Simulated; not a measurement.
## InGaP2: the effect of functional

Crystal: InGaP2.

```xyz
4
Lattice="2.0000 1.1547 6.5447 -2.0000 1.1547 6.5447 0.0000 -2.3094 6.5447" Properties=species:S:1:pos:R:3 pbc="T T T"
In    0.0000    0.0000    9.8122
Ga    0.0000    0.0000   19.6297
P     0.0000    0.0000    7.2654
P     0.0000    0.0000   17.2863
```

The cell comes from a database or a generator and needn't be the stable form of this composition.

The cell isn't the ideal one: volume scaled by 0.96.

Alike in all runs:

- Program: an electronic-structure code
- Task: single point
- Potentials or basis: built-in PAW
- k mesh: 8 × 8 × 8
- Occupations: fermi-dirac, width 0.05 eV
- Spin: no spin polarisation

Q: One run gave: gap on the mesh 0.58 eV; pressure -1.8 GPa; largest force 0.07 eV/Å. Which functional did it use?
A. LDA
B. r2SCAN
C. PBEsol

A: A.

```csv
functional,cutoff,gap on the mesh (eV),pressure (GPa),largest force (eV/Å)
LDA,420 eV (not typed: the program's choice for these potentials),0.58,-1.8,0.07
PBEsol,420 eV (not typed: the program's choice for these potentials),0.70,0.2,0.10
r2SCAN,500 eV (not typed: the program's choice for these potentials),1.18,1.1,0.10
```

Caveats: spin-orbit coupling is left out, which moves the levels of the heavy elements; the PAW data sets come from PBE, with cores solved anew for the run's functional, which leaves a small shift of forces and pressure.

A k mesh can miss the band edges.

Wall-clock times with 4 atoms in the input: PBEsol single point, 7.2 s; LDA single point, 10 s; r2SCAN single point, 22 s. They ran on one thread of Intel Xeon at 2.3 GHz. Launch command: `dft run input.yaml --threads 1 --pin off --max-ram 3584MiB --backend cpu --events-out ev --progress --plain --runs-dir out`. Each time covers all that its run computed. The hosts were shared, so the times are rough. The program was a development build.
